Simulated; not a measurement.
Take a crystal in which Li has been replaced by Rb on all its sites, with the cell rescaled by a rough guess (in some cases also distorted within its space group) and nothing relaxed:

```
CELL_PARAMETERS angstrom
1.96857 1.13656 6.45247
-1.96857 1.13656 6.45247
0.00000 -2.27311 6.45247
ATOMIC_POSITIONS crystal
Rb 0.00000 0.00000 0.00000
Sc 0.50000 0.50000 0.50000
S 0.75278 0.75278 0.75278
S 0.24722 0.24722 0.24722
```

All numbers below come from DFT PBE, scalar-relativistic, plane waves, PAW.

Settings: cutoff 420 eV, Γ-centred mesh 9×9×9 on the computed 4-atom cell, Gaussian smearing of 0.02 eV; no spin polarisation.

Q: What pressure does the cell carry?

A: The pressure is 7.9 GPa (positive in compression), so the cell would expand.

Q: Is it a metal on this mesh?

A: No: the gap is 1.25 eV, the least direct gap 1.84 eV.

Q: What is its energy against the elements in their standard states?

A: -1.264 eV/atom at this unrelaxed geometry, with the elements in the same functional.

An odd mesh misses points on the zone edge, so a gap read on it can be too wide.

Time and hardware: 4 timed runs behind this needed 4.5 to 25 s of wall time each, on 1 to 10 threads of Intel Xeon Platinum 8259CL (Skylake/Cascade Lake), where recorded. For example: PBE single point, 7.2 s on one thread. Some hosts were shared with other jobs. The program was a development build.
